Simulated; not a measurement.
A 3-atom cell of CdBr2 started from a crystallographic database (r2SCAN+rVV10 geometry), in the program:

```
CELL_PARAMETERS angstrom
1.99054 1.14924 6.28279
-1.99054 1.14924 6.28279
0.00000 -2.29848 6.28279
ATOMIC_POSITIONS crystal
Cd 0.00000 0.00000 0.00000
Br 0.25025 0.25025 0.25025
Br 0.74975 0.74975 0.74975
```

G0W0@r2SCAN with 472 empty bands, a screening cutoff of 180 eV and a 6×6×6 mesh (PAW, contour deformation) gives 4.781 eV over the mesh points, from an r2SCAN gap of 3.444 eV; it sums over 489 bands with 493 plane waves in the screening and a wave cutoff of 500 eV. G0W0 here is at a finite number of bands, screening cutoff and k mesh, not at the basis limit. No spin polarisation and no zero-point or thermal motion.

Question: Estimate the gap with empty bands 195, screening cutoff 100 eV.

Answer: 4.691 eV (-0.090 eV), from a Kohn-Sham gap of 3.444 eV.

Question: Estimate the gap with starting point HSE06.

Answer: 5.044 eV (+0.263 eV), from a Kohn-Sham gap of 4.010 eV.

The runs are scalar-relativistic, without spin-orbit coupling.

With a shallow d shell on the cation, G0W0 converges slowly in bands and cutoff, so these values are in doubt.

Run times: 3 timed runs behind this (inputs of 3 atoms) took 2.5 to 3.5 min of wall time each, on one NVIDIA H100 GPU, with 2 threads of AMD EPYC 7R13 (Zen 3). The hosts were shared with other jobs. The program was a development build.
